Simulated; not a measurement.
AlPd: stable or not

It was relaxed at this level from a Materials Project cell.

Theory: DFT PBE, scalar-relativistic, plane waves, PAW. The final run on the 8-atom cell used 420 eV, a Γ-centred 8×8×8 mesh, 0.10 eV smearing and no spin polarisation.

```cif
data_structure
_symmetry_space_group_name_H-M 'P2_13'
_symmetry_Int_Tables_number 198
_cell_length_a 4.9053
_cell_length_b 4.9053
_cell_length_c 4.9053
_cell_angle_alpha 90.000
_cell_angle_beta 90.000
_cell_angle_gamma 90.000
_cell_volume 118.03
loop_
_atom_site_label
_atom_site_type_symbol
_atom_site_symmetry_multiplicity
_atom_site_Wyckoff_symbol
_atom_site_fract_x
_atom_site_fract_y
_atom_site_fract_z
_atom_site_occupancy
Al1 Al 4 a 0.84436 0.84436 0.84436 1
Pd1 Pd 4 a 0.14769 0.14769 0.14769 1
```

Formation energies are uncorrected and refer to the elements' standard structures at the same level.

Problem. These tests were run: energy against the elements; random kick, then relaxation without symmetry; phonons at Γ. What do they show?

Solution.

```json
{"test": "energy against the elements", "result": "−0.90 eV/atom"}
{"test": "random kick, then relaxation without symmetry", "result": "returns"}
{"test": "phonons at Γ", "result": "lowest optical mode 122 cm⁻¹"}
```

It fails none of these tests. Competing phases weren't compared here. Phonons away from Γ weren't computed.

The kick test ran on a coarse mesh. The run for the phonons used an 8×8×8 k mesh and Fermi–Dirac smearing of 0.15 eV.

Wall times, where recorded: PBE single point (2 runs, 8 atoms), 2.1 to 10 s each; PBE cell relaxation (8 atoms), 50 s; PBE phonon run, 8.4 min. They ran on one thread of Intel Xeon 6975P-C (Granite Rapids). Launch command: `dft run input.yaml --threads 1 --pin off --max-ram 2560MiB --backend cpu --events-out ev --progress --plain --runs-dir out`. This isn't a like-for-like benchmark. The hosts were shared with other jobs. The program was a development build.
